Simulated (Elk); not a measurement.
# CaSe under changes of volume

One of the cells (26.346 Å³/atom); the others are scaled copies at fixed shape and fractional positions:

```xyz
2
Lattice="0.0000 2.9756 2.9756 2.9756 0.0000 2.9756 2.9756 2.9756 0.0000" Properties=species:S:1:pos:R:3 pbc="T T T"
Se    2.9756    2.9756    2.9756
Ca    0.0000    0.0000    0.0000
```

- Program: Elk 11.2.3 (patched build)
- Functional: PBE
- Potentials or basis: APW+lo converged
- rgkmax: 10
- k mesh: 8 × 8 × 8
- Occupations: fermi-dirac, width 0.05 eV
- Spin: no spin polarisation

```tsv
volume (Å³/atom)	energy over the lowest point (meV/atom)	gap on the mesh (eV)
24.280	30.36	1.86
24.796	16.92	1.92
25.313	7.65	1.98
26.346	0.00	2.07
26.863	?	?
27.379	4.66	2.15
```

Problem. What does the run at 26.863 Å³/atom give?

Solution. Energy over the lowest point 0.93 meV/atom; gap on the mesh 2.11 eV.

Worked out: A Birch-Murnaghan fit of order 3 (a polynomial in V^(-2/3)) to the other rows has its minimum at 26.44 Å³/atom with B0 = V·E''(V) = 48 GPa and B' = 4.2. It gives 0.95 meV/atom at 26.863 Å³/atom, against the run's 0.93. A parabola through the other rows of the gap, of slope 1.99 eV per unit of ln V there, gives 2.11 eV, against the run's 2.11.

Energies are extrapolated to zero smearing.

A mesh can miss the band edges. Spin-orbit coupling on Se is left out.

Timing: 6 timed runs behind this (PBE equation of state; inputs of 2 atoms) took 22 to 25 s of wall time each (median 23 s), on 4 threads of Arm Neoverse V2. Launch command: `OMP_NUM_THREADS=4 elk`. The hosts were shared with other jobs, which can slow a run.
